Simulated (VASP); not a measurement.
A run of VASP 6.6.1 is set up as follows.

INCAR

```
SYSTEM = BaAl9Fe2
PREC = Accurate
ENCUT = 520
EDIFF = 1E-7
ISMEAR = 0
SIGMA = 0.1
LREAL = .FALSE.
LASPH = .TRUE.
NELM = 100
ALGO = Fast
ISIF = 2
LWAVE = .FALSE.
LCHARG = .FALSE.
GGA = PS
NBANDS = 38
```

Contents of KPOINTS:

```
Automatic mesh
0
G
  6 6 10
  0 0 0
```

File POSCAR:

```
BaAl9Fe2
1.0
    7.9372432315      0.0000000000      0.0000000000
   -3.9686216158      6.8738542745      0.0000000000
    0.0000000000      0.0000000000      3.9028783248
Ba Al Fe
1 9 2
Direct
    0.0000000000      0.0000000000      0.0000000000
    0.5000000000      0.0000000000      0.0000000000
    0.5000000000      0.5000000000      0.0000000000
    0.0000000000      0.5000000000      0.0000000000
    0.2163425588      0.4326851176      0.5000000000
    0.7836574412      0.2163425588      0.5000000000
    0.4326851176      0.2163425588      0.5000000000
    0.5673148824      0.7836574412      0.5000000000
    0.2163425588      0.7836574412      0.5000000000
    0.7836574412      0.5673148824      0.5000000000
    0.6666666667      0.3333333333      0.0000000000
    0.3333333333      0.6666666667      0.0000000000
```

Potentials or basis: VASP PAW PBE potentials, release 64 (Ba_sv, Al, Fe).

Run with:

```console
$ cat potpaw_PBE.64/Ba_sv/POTCAR potpaw_PBE.64/Al/POTCAR potpaw_PBE.64/Fe/POTCAR > POTCAR
$ mpirun -np 1 vasp_std > vasp.out
```

Q: What does it give for the band gap on the k mesh?

A: None (metal or under the smearing width).

Q: What does it give for the largest force?

A: 0.016 eV/Å.

Q: Predict the pressure.

A: 0.2 GPa.

Forces on the atoms (eV/Å):
```
Ba   0.000  0.000  0.000
Al   0.000  0.000  0.000
Al   0.000  0.000  0.000
Al   0.000  0.000  0.000
Al   0.000  0.016  0.000
Al  -0.014  0.008  0.000
Al   0.014  0.008  0.000
Al  -0.014 -0.008  0.000
Al   0.014 -0.008  0.000
Al   0.000 -0.016  0.000
Fe   0.000  0.000  0.000
Fe   0.000  0.000  0.000
```

Caveat: the PAW data sets were made with another functional, which shifts forces and pressure a little. Spin-orbit coupling is left out, which matters for the levels of Ba.

Timing: the PBEsol single point behind this (12 atoms in its input) took 5.7 min of wall time on one MPI rank of Intel Xeon 6975P-C (Granite Rapids). The host was shared with other jobs.
